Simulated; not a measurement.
Space group P-3m1 (No. 164). a = 3.841 Å, b = 3.841 Å, c = 5.117 Å, α = 90.00°, β = 90.00°, γ = 120.00°
```csv
atom,site,symmetry,x,y,z
Ni,1a,-3m.,0.0000,0.0000,0.0000
Te,2d,3m.,0.3333,0.6667,0.2562
```

Equation of state of this NiTe2 structure (not necessarily the ground state), with shape and atoms relaxed at each volume where symmetry leaves them free. It has no gap at any of these volumes. Level of theory: DFT PBE+D3(BJ), scalar-relativistic, plane waves, PAW.

Cutoff 420 eV; k points 12×12×8 on the computed 3-atom cell (Γ-centred); Gaussian smearing, width 0.10 eV; no spin polarisation.

```json
{"V (Å³/atom)": "19.175", "E − E(largest V) (meV/atom)": "57.32", "P (GPa)": "12.91"}
{"V (Å³/atom)": "19.829", "E − E(largest V) (meV/atom)": "13.75", "P (GPa)": "8.64"}
{"V (Å³/atom)": "20.483", "E − E(largest V) (meV/atom)": "-14.07", "P (GPa)": "5.14"}
{"V (Å³/atom)": "21.137", "E − E(largest V) (meV/atom)": "-28.86", "P (GPa)": "2.30"}
{"V (Å³/atom)": "21.790", "E − E(largest V) (meV/atom)": "-33.04", "P (GPa)": "0.01"}
{"V (Å³/atom)": "22.444", "E − E(largest V) (meV/atom)": "-29.25", "P (GPa)": "-1.70"}
{"V (Å³/atom)": "23.098", "E − E(largest V) (meV/atom)": "-19.60", "P (GPa)": "-2.98"}
{"V (Å³/atom)": "23.969", "E − E(largest V) (meV/atom)": "0.00", "P (GPa)": "-4.15"}
```

Question: Fit a third-order Birch–Murnaghan equation to E(V).

Answer: V0 = 21.80 Å³/atom, B0 = 64 GPa, B0' = 7.5.

Spin-orbit coupling is left out, which matters for the bands of heavy elements. Spin polarisation was left out, and a magnetic state may lie lower.

Wall-clock times with 3 atoms in the input, where recorded: PBE+D3(BJ) fixed-volume relaxation (7 runs), 54 to 81 s each; PBE+D3(BJ) cell relaxation, 1.8 min. They ran on one thread of Arm Neoverse V1. Launch command: `dft run input.yaml --threads 1 --pin off --max-ram 2560MiB --backend cpu --events-out ev --progress --plain --runs-dir out`. Each time covers all that its run computed. The hosts were shared, so the times are rough. The program was a development build.
